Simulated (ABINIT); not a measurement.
HfPd, 2 atoms in the cell. Symmetry: Pm-3m, No. 221, cubic system. The conventional cell has a = 3.306 Å, b = 3.306 Å, c = 3.306 Å, α = 90.00°, β = 90.00°, γ = 90.00°. Hf (site symmetry m-3m) has 8 Pd at 2.86 Å as nearest neighbours. Pd (site symmetry m-3m) is surrounded by 8 Hf at 2.86 Å. The cell comes from a database or a generator and needn't be the stable form of this composition.

| Item | Value |
| --- | --- |
| Program | ABINIT 10.8.3 (patched build) |
| Task | band structure |
| Functional | PBE |
| Potentials or basis | PseudoDojo NC SR PBE v0.4.1 standard |
| Cutoff | 1116 eV |
| k mesh | 8 × 8 × 8 |
| Occupations | fermi-dirac, width 0.05 eV |
| Spin | no spin polarisation |

Potentials or basis: PseudoDojo NC SR PBE v0.4.1 standard.

Launch:

```bash
$ abinit run.abi > log 2>&1
```

Hardware: 1 thread of Arm Neoverse V1, with other jobs on the host.

**Question.** Estimate the wall time of this run.

**Answer.** Wall time 2.2 min on 1 thread of Arm Neoverse V1, with other jobs on the host, peak memory 0.11 GiB. Counts: scf iterations 13, mpi ranks 1, k points 35, bands 19, plane waves 3084.
